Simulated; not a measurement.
Start of a relaxation, F put at a top Co site (CoO, Fm-3m (No. 225), (1 1 1) face):

```xyz
9
Lattice="2.9465 0.0000 0.0000 -1.4732 2.5517 0.0000 0.0000 0.0000 27.4202" Properties=species:S:1:pos:R:3 pbc="T T T"
O     0.0000    1.7011    8.5000
Co    1.4732    0.8506    9.7029
O     0.0000    0.0000   10.9058
Co    0.0000    1.7011   12.1087
O     1.4732    0.8506   13.3227
Co    0.0000    0.0000   14.4957
O     0.0000    1.7011   15.7942
Co    1.4732    0.8506   16.7915
F     1.4732    0.8506   18.6315
```

All numbers below come from DFT PBEsol, scalar-relativistic, plane waves, PAW. Plane waves to 420 eV, a k mesh through Γ of 12×12×1 on the computed 9-atom cell and Gaussian smearing (0.10 eV); collinear spin from starting moments 0.11 0.15 0.13 2.59 0.35 2.62 0.36 2.35 1 μB. The cell repeats along c with a dipole correction in the vacuum.

Atoms 1, 2, 3, 4 (counted from 1) are held. The cell is fixed. Force threshold 0.03 eV/Å.

```tsv
step	E − E_final (eV)	largest force (eV/Å)
1	0.247	3.036
2	0.102	1.997
3	0.031	0.869
4	0.009	0.243
5	0.000	0.052
6	0.000	0.010
```

(1) What is the final structure?

The end is the local minimum or symmetric point that this start leads to.

The state reached may not be the lowest one. The program reads another magnetic order as possibly lower. Moments started parallel, and an antiferromagnetic order may lie lower. Semilocal functionals without U can misjudge the magnetic state of such a slab.

Answers

(1)
```yaml
crystal:
  lattice:
    - [2.94645, 0.00000, 0.00000]
    - [-1.47323, 2.55170, 0.00000]
    - [0.00000, 0.00000, 27.42019]
  atoms:
    - { symbol: O, position: [0.33333, 0.66667, 0.30999] }
    - { symbol: Co, position: [0.66667, 0.33333, 0.35386] }
    - { symbol: O, position: [0.00000, 0.00000, 0.39773] }
    - { symbol: Co, position: [0.33333, 0.66667, 0.44160] }
    - { symbol: O, position: [0.66667, 0.33333, 0.48568] }
    - { symbol: Co, position: [0.00000, 0.00000, 0.52969] }
    - { symbol: O, position: [0.33333, 0.66667, 0.57590] }
    - { symbol: Co, position: [0.66667, 0.33333, 0.61959] }
    - { symbol: F, position: [0.66667, 0.33333, 0.68181] }
```

Cost: 1 run of about 9.2 core-minutes, on Arm Neoverse V1 (shared hosts).